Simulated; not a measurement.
CuSe₂: the lowest state among those tried

The cell (6 atoms) is CuSe₂ as an experimental structure (space group Pnnm). Source: COD entry 9009853, which need not be the ambient phase.

```yaml
crystal:
  lattice:
    - [5.00500, 0.00000, 0.00000]
    - [0.00000, 6.18200, 0.00000]
    - [0.00000, 0.00000, 3.74000]
  atoms:
    - { symbol: Cu, position: [0.00000, 0.00000, 0.00000] }
    - { symbol: Cu, position: [0.50000, 0.50000, 0.50000] }
    - { symbol: Se, position: [0.18400, 0.38500, 0.00000] }
    - { symbol: Se, position: [0.81600, 0.61500, 0.00000] }
    - { symbol: Se, position: [0.68400, 0.11500, 0.50000] }
    - { symbol: Se, position: [0.31600, 0.88500, 0.50000] }
```

Numbers behind element symbols give the atom's place in this list.

The calculation used DFT, PBE+U, PAW, plane waves, scalar-relativistic (development build ahead of 0.2.0).

```
Hubbard term (Dudarev form) : U − J = 4 eV on Cu d, on Löwdin-orthonormalised all-electron atomic orbitals
Plane-wave cutoff           : 420 eV
k-point mesh                : 4×4×6 (Γ-centred)
Occupations                 : Gaussian smearing, 0.03 eV
```

A static U favours moments and orbital order; the result depends on U and need not be the measured state.

Only collinear orders within this cell were tried; the true ground state may need a larger cell.

Plain SCF: the run stops at the first self-consistent solution.

Problem. Which state comes out lowest among 5 converged runs with various starts and settings? Give the order, the site moments and the gap.

Solution. Non-magnetic, no gap on the k-mesh.

Problem. Which atoms feel the largest force in the lowest state, and how large is it?

Solution. Se3, Se4, Se5, Se6: 0.12 eV/Å.

Launched as:
```sh
dft run input.yaml --threads 2 --pin off --max-ram 5120MiB --backend cpu --events-out ev --progress --plain --runs-dir out
```

Machine: 2 threads of AMD EPYC (Zen 3), on a shared host.

Problem. Estimate the wall time and peak memory of the run “opposed moments +-, plain SCF [Cu1 1.00, Cu2 -1.00 μB]” on this machine.

Solution. 77 s, 0.83 GiB (18 iterations, 40 k-points after symmetry).
